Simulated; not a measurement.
**Relaxing TaFe₂**

Method: DFT PBE, scalar-relativistic, plane waves, PAW. Cutoff 420 eV, Γ-centred k mesh, Gaussian smearing, collinear spin, first started from parallel moments.

The start is a database structure of TaFe₂, space group P6_3/mmc (No. 194).

```yaml
crystal:
  lattice:
    - [4.86479, 0.00000, 0.00000]
    - [-2.43240, 4.21303, 0.00000]
    - [0.00000, 0.00000, 7.90553]
  atoms:
    - { symbol: Ta, position: [0.66667, 0.33333, 0.44233] }
    - { symbol: Ta, position: [0.33333, 0.66667, 0.94233] }
    - { symbol: Ta, position: [0.33333, 0.66667, 0.55767] }
    - { symbol: Ta, position: [0.66667, 0.33333, 0.05767] }
    - { symbol: Fe, position: [0.33864, 0.16932, 0.75000] }
    - { symbol: Fe, position: [0.16932, 0.83068, 0.25000] }
    - { symbol: Fe, position: [0.16932, 0.33864, 0.25000] }
    - { symbol: Fe, position: [0.83068, 0.66136, 0.75000] }
    - { symbol: Fe, position: [0.00000, 0.00000, 0.00000] }
    - { symbol: Fe, position: [0.66136, 0.83068, 0.25000] }
    - { symbol: Fe, position: [0.83068, 0.16932, 0.75000] }
    - { symbol: Fe, position: [0.00000, 0.00000, 0.50000] }
```

Steps on the 6×6×2 mesh (12 atoms). 5 of 6 steps are shown, and the free energy counts from the last. Trial steps that were taken back and renewals of the plane-wave basis can be among the rows.

| step | ΔF (meV/atom) | V (Å³/atom) | P (GPa) | largest force component (eV/Å) |
| --- | --- | --- | --- | --- |
| 1 | 15.6 | 13.50 | -5.38 | 0.334 |
| 2 | 2.3 | 13.08 | -2.19 | 0.129 |
| 3 | 1.8 | 12.76 | 3.54 | 0.036 |
| 4 | -0.2 | 12.96 | -0.15 | 0.043 |
| 6 | 0.0 | 12.95 | -0.02 | 0.021 |

A final relaxation ran on a 12×12×6 mesh. The relaxed crystal, P6_3/mmc (No. 194):

Space group P6_3/mmc (No. 194). a = 4.788 Å, b = 4.788 Å, c = 7.843 Å, α = 90.00°, β = 90.00°, γ = 120.00°
| atom | site | symmetry | x | y | z |
| --- | --- | --- | --- | --- | --- |
| Ta | 4f | 3m. | 0.6667 | 0.3333 | 0.4360 |
| Fe | 6h | mm2 | 0.3364 | 0.1682 | 0.7500 |
| Fe | 2a | -3m. | 0.0000 | 0.0000 | 0.0000 |

| Quantity | Value |
| --- | --- |
| Volume per atom | 12.98 Å³ |
| Density | 12.48 g/cm³ |
| Energy over the elements | -0.21 eV/atom |
| Gap on the 12×12×6 mesh | 0 eV (a metal) |
| Net moment per atom | 0.72 μB |
| Largest site moment | 1.37 μB |

The zero of energy is the elements' standard structures at the same level; no fitted shifts are applied.

The final run used a 12×12×6 mesh on its 12-atom cell and 0.10 eV smearing. For metals, differences of a few meV/atom aren't resolved. Spin–orbit coupling is left out.

Symmetry constrained the relaxation, so the result can be a saddle point.

Cost: 3 runs of about 35 core-minutes in all, on Arm Neoverse V1 (shared hosts).